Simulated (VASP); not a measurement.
The system is RbBi2.

```xyz
6
Lattice="0.0000 4.7575 4.7575 4.7575 0.0000 4.7575 4.7575 4.7575 0.0000" Properties=species:S:1:pos:R:3 pbc="T T T"
Rb    4.7575    4.7575    4.7575
Rb    7.1363    7.1363    7.1363
Bi    1.1894    3.5682    3.5682
Bi    1.1894    1.1894    1.1894
Bi    3.5682    3.5682    1.1894
Bi    3.5682    1.1894    3.5682
```

The cell is a database's computed one.

Base run:

| Property | Result |
| --- | --- |
| Program | VASP 6.6.1 |
| Functional | LDA |
| Potentials or basis | VASP PAW LDA potentials, release 64 (Rb_sv, Bi_d) |
| Cutoff | 520 eV |
| k mesh | 8 × 8 × 8 |
| Occupations | methfessel-paxton, width 0.1 eV |
| Spin | no spin polarisation |

Its results: pressure -1.2 GPa.

Question: The run is repeated on the same cell with these changes: functional from LDA to PBEsol; potentials or basis from VASP PAW LDA potentials, release 64 (Rb_sv, Bi_d) to VASP PAW PBE potentials, release 64 (Rb_sv, Bi_d). What comes out?

Answer: Pressure 0.0 GPa.

Caveats: the PAW data sets were made with another functional, which shifts forces and pressure a little (some runs).

Wall-clock times with 6 atoms in the input: PBEsol band structure, 8.2 min; LDA band structure, 8.4 min. They ran on 4 MPI ranks of Intel Xeon Platinum 8259CL (Skylake/Cascade Lake). Launch command: `mpirun -np 4 vasp_std > vasp.out`. This isn't a like-for-like benchmark. The hosts were shared, so the times are rough.
